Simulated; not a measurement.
A crystal relaxed with r2SCAN has space group Fdd2 (No. 43) and a = 11.185 Å, b = 11.612 Å, c = 7.882 Å.

```
atom  site       x       y       z
  Cs    8a  0.2500  0.2500  0.5114
   H   16b  0.9285  0.2091  0.6274
  Xx    8a  0.2500  0.2500  0.9920
   O   16b  0.6308  0.2235  0.6275
   O   16b  0.7769  0.1313  0.3807
```

r2SCAN gives a direct gap of 4.87 eV at Γ. HSE06 gives a direct gap of 6.06 eV at Γ. Meshes: r2SCAN 4×4×4, HSE06 4×4×4. r2SCAN's ε∞ is 2.4, 2.5 and 2.4 along x, y and z.

**Question.** Which element is Xx?
A. Sb
B. Bi
C. As
D. N

**Answer.** C. Xx is As: CsAsO4H2 (Fdd2) from a database of computed structures. Cs has 8 O at 3.07–3.32 Å; H has 2 O at 1.03–1.52 Å; As has 4 O at 1.66–1.74 Å; O has 1 H at 1.03 Å and 1 As at 1.74 Å and 2 Cs at 3.16–3.32 Å; O has 1 H at 1.52 Å and 1 As at 1.66 Å and 2 Cs at 3.07–3.23 Å.

(Simulation; spin polarisation is off.)

Spin-orbit coupling is left out.

For a response run the program warns that the ground state's bands aren't all converged, so ε∞ carries an extra error.

Cost: 7 timed runs behind this (inputs of 16 atoms) took 14 s to 3.6 min of wall time each (median 1.9 min), on one NVIDIA H100 GPU, with 2 threads of AMD EPYC 7R13 (Zen 3). Among them: r2SCAN single point, 14 s; HSE06 single point, 3.3 min. This isn't a like-for-like benchmark. The hosts were shared, and the program was a development build.
